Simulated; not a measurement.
ZnCo3C:

```xyz
5
Lattice="3.7270 0.0000 0.0000 0.0000 3.7270 0.0000 0.0000 0.0000 3.7270" Properties=species:S:1:pos:R:3 pbc="T T T"
Zn    0.0000    0.0000    0.0000
Co    1.8635    0.0000    1.8635
Co    1.8635    1.8635    0.0000
Co    0.0000    1.8635    1.8635
C     1.8635    1.8635    1.8635
```

The cell comes from a database or a generator and needn't be the stable form of this composition.

| Property | Result |
| --- | --- |
| Program | unnamed code |
| Task | single point |
| Functional | PBE |
| Potentials or basis | built-in PAW |
| Cutoff | 420 eV (not typed: the program's choice for these potentials) |
| k mesh | 7 × 7 × 7 |
| Occupations | fermi-dirac, width 0.05 eV |
| Spin | collinear spin, ferromagnetic start |
| Starting moments | [0.0, 2.0, 2.0, 2.0, 0.0] μB |

On this cell: pressure 0.9 GPa; largest force zero by symmetry; net moment 1.08 μB per cell; site moments Zn -0.02; Co +0.38; C -0.04 μB; band gap on the k mesh none (metal or under the smearing width).

The same run follows on a disturbed copy (atoms moved at random, drawn with an rms of 0.05 Å):

```
Zn Co C
1.0
     3.72695    0.00000    0.00000
     0.00000    3.72695    0.00000
     0.00000    0.00000    3.72695
Zn Co C
1 3 1
Direct
  0.01674 0.00540 0.99866
  0.50598 0.99645 0.50633
  0.50248 0.51048 0.99868
  0.00953 0.50310 0.49548
  0.51122 0.50846 0.49654
```

What does the disturbed cell give?

The energy (extrapolated to zero smearing) moves by +6.3 meV/atom; pressure 1.2 GPa; largest force 0.938 eV/Å; net moment 1.08 μB per cell; site moments Zn -0.02; Co +0.37, +0.38; C -0.03 μB; band gap on the k mesh none (metal or under the smearing width).

Forces in eV/Å, atoms in the order of the input:
```
Zn  -0.248  0.038  0.036
Co   0.118  0.913 -0.182
Co   0.211 -0.252 -0.054
Co  -0.049 -0.053  0.107
C   -0.032 -0.645  0.093
```

Stress tensor (GPa, compression positive):
```
 1.07 -0.07 -0.08
-0.07  1.53 -0.03
-0.08 -0.03  1.08
```

Of two timed runs behind this (PBE single point; inputs of 5 atoms), the shorter took 14 s of wall time and the longer 2.8 min, on 2 threads of Intel Xeon at 2.7 GHz. Launch command: `dft run input.yaml --threads 2 --pin off --max-ram 5120MiB --backend cpu --events-out ev --progress --plain --runs-dir out`. The hosts were shared, and the program was a development build.
